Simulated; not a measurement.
Al2O3 under changes of volume

One of the cells (11.853 Å³/atom); the others are scaled copies at fixed shape and fractional positions:

```xyz
10
Lattice="4.4335 -2.8699 0.0000 4.4335 2.8699 0.0000 -2.1886 0.0000 4.6579" Properties=species:S:1:pos:R:3 pbc="T T T"
Al    6.4838    0.5316    1.9514
Al    0.1946   -0.5316    2.7064
Al    5.3895   -0.5316    4.2804
Al    1.2889    0.5316    0.3775
O     1.7649   -0.6086    1.6533
O     3.8863   -2.6251    1.1645
O     6.0078   -0.6086    0.6756
O     4.9135    0.6086    3.0045
O     2.7921    2.6251    3.4934
O     0.6706    0.6086    3.9822
```

The cell comes from a database or a generator and needn't be the stable form of this composition.

```yaml
Program: an electronic-structure code
Functional: PBE
Potentials_or_basis: built-in PAW
Cutoff: "420 eV (not typed: the program's choice for these potentials)"
k_mesh: 6 × 6 × 6
Occupations: fermi-dirac, width 0.05 eV
Spin: no spin polarisation
```

```tsv
volume (Å³/atom)	energy over the lowest point (meV/atom)	pressure (GPa)	gap on the mesh (eV)	largest force (eV/Å)
11.142	27.23	12.2	5.03	0.637
11.379	12.37	8.0	4.88	0.414
11.616	3.49	4.1	4.74	0.210
11.853	0.00	0.7	4.60	0.048
12.090	?	?	?	?
12.327	7.22	-5.3	4.33	0.332
12.564	17.02	-7.9	4.20	0.483
```

Task: What does the run at 12.090 Å³/atom give?

Result: Energy over the lowest point 1.40 meV/atom; pressure -2.5 GPa; gap on the mesh 4.47 eV; largest force 0.170 eV/Å.

Worked out: A Birch-Murnaghan fit of order 3 (a polynomial in V^(-2/3)) to the other rows has its minimum at 11.90 Å³/atom with B0 = V·E''(V) = 162 GPa and B' = 4.1 at fixed shape and positions, which overstates the stiffness. It gives 1.40 meV/atom at 12.090 Å³/atom, against the run's 1.40, and -dE/dV = -2.5 GPa, against -2.5. A straight line through the other rows of the gap, of slope -6.9 eV per unit of ln V (its deformation potential), gives 4.46 eV, against the run's 4.47.

Energies are extrapolated to zero smearing.

A mesh can miss the band edges.

Cost: 7 timed runs behind this (PBE single point; inputs of 10 atoms) needed 3.5 to 5 s of wall time each (median 4.2 s), on 4 threads of Arm Neoverse V1. Launch command: `dft run input.yaml --threads 4 --pin off --max-ram 11264MiB --backend cpu --events-out ev --progress --plain --runs-dir out`. The hosts were shared, and the program was a development build.
